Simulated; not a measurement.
**NiAg$_{2}$O$_{2}$: what changed settings do**

The reference input for the program (plane-wave DFT with PAW):

```yaml
crystal:
  lattice:
    - [1.5156318774, 0.8750504724, 7.7779535861]
    - [-1.5156318774, 0.8750504724, 7.7779535861]
    - [0.0, -1.7501009448, 7.7779535861]
  atoms:
    - { symbol: Ni, position: [0.0, 0.0, 0.0], spin: 2.0 }
    - { symbol: Ag, position: [0.785222, 0.785222, 0.785222] }
    - { symbol: Ag, position: [0.214778, 0.214778, 0.214778] }
    - { symbol: O, position: [0.619951, 0.619951, 0.619951] }
    - { symbol: O, position: [0.380049, 0.380049, 0.380049] }
basis:
  ecutwfc: 420
kpoints:
  mp_grid: { grid: [6, 6, 6] }
hamiltonian:
  xc: pbe
scf:
  occupations: { method: gaussian, width: 0.1 }
  lower_state_search: "off"
output:
  forces: true
  stress: true
  eigenvalues: true
  populations: true
magnetization:
  spin_polarized: true
```

Command:

```bash
dft run input.yaml --threads 1 --pin off --max-ram 1331MiB --backend cpu --events-out ev --progress --plain --runs-dir out
```

The run converges in 20 SCF iterations on 32 irreducible k-points: pressure -2.81 GPa, largest force 1.140 eV/Å, no gap, cell moment 1.05 μB.

Settings here are deliberately varied, not converged. Each trial's input is given as a difference from the reference's; energies are extrapolated to zero smearing where there is one, and pressure is positive in compression.

Trial 1:

```diff
 crystal:
   atoms:
-    - { symbol: Ni, position: [0.0, 0.0, 0.0], spin: 2.0 }
+    - { symbol: Ni, position: [0.0, 0.0, 0.0], spin: 1.02 }
 kpoints:
-  mp_grid: { grid: [6, 6, 6] }
+  mp_grid: { grid: [3, 3, 3] }
 scf:
+  convergence: { dr2_threshold: "1e-6 eV" }
```

The run converges in 18 SCF iterations on 6 irreducible k-points: energy 25.2 meV per atom below the reference, pressure -3.97 GPa, largest force 1.562 eV/Å, no gap, cell moment 0.45 μB. It warns that the SCF threshold is loose for the forces; that the SCF threshold is loose for the stress.

Trial 2 (volume scaled):

```diff
 crystal:
   lattice:
-    - [1.5156318774, 0.8750504724, 7.7779535861]
-    - [-1.5156318774, 0.8750504724, 7.7779535861]
-    - [0.0, -1.7501009448, 7.7779535861]
+    - [1.6016012536, 0.9246849149, 8.2191331547]
+    - [-1.6016012536, 0.9246849149, 8.2191331547]
+    - [0.0, -1.8493698298, 8.2191331547]
   atoms:
-    - { symbol: Ni, position: [0.0, 0.0, 0.0], spin: 2.0 }
+    - { symbol: Ni, position: [0.0, 0.0, 0.0], spin: 1.02 }
 basis:
-  ecutwfc: 420
+  ecutwfc: "8 Ha"
 kpoints:
-  mp_grid: { grid: [6, 6, 6] }
+  mp_grid: { grid: [3, 3, 3] }
 scf:
-  occupations: { method: gaussian, width: 0.1 }
+  occupations: { method: fermi_dirac, width: 0.61 }
+  n_extra_bands: 5
+  algorithm: direct_min
+  convergence: { dr2_threshold: "1e-7 eV" }
+  max_iter: 74
```

The run converges in 17 SCF iterations on 6 irreducible k-points: energy 5.36 eV per atom above the reference (the smearing is far too wide for the extrapolation to zero width), pressure -19.51 GPa (unreliable at so low a cutoff), largest force 1.830 eV/Å (unreliable too), no gap, cell moment 0.00 μB. It warns that the cutoff lies under the recommended one, 420 eV for these potentials; that the bands leave little room for a larger moment; that the starting moments were lost; that the state wasn't tested for a lower one; that the SCF threshold is loose for the stress.

Run times: 3 timed runs behind this (PBE single point; inputs of 5 atoms) took 13 to 44 s of wall time each, on one thread (processor not recorded). The program was a development build.
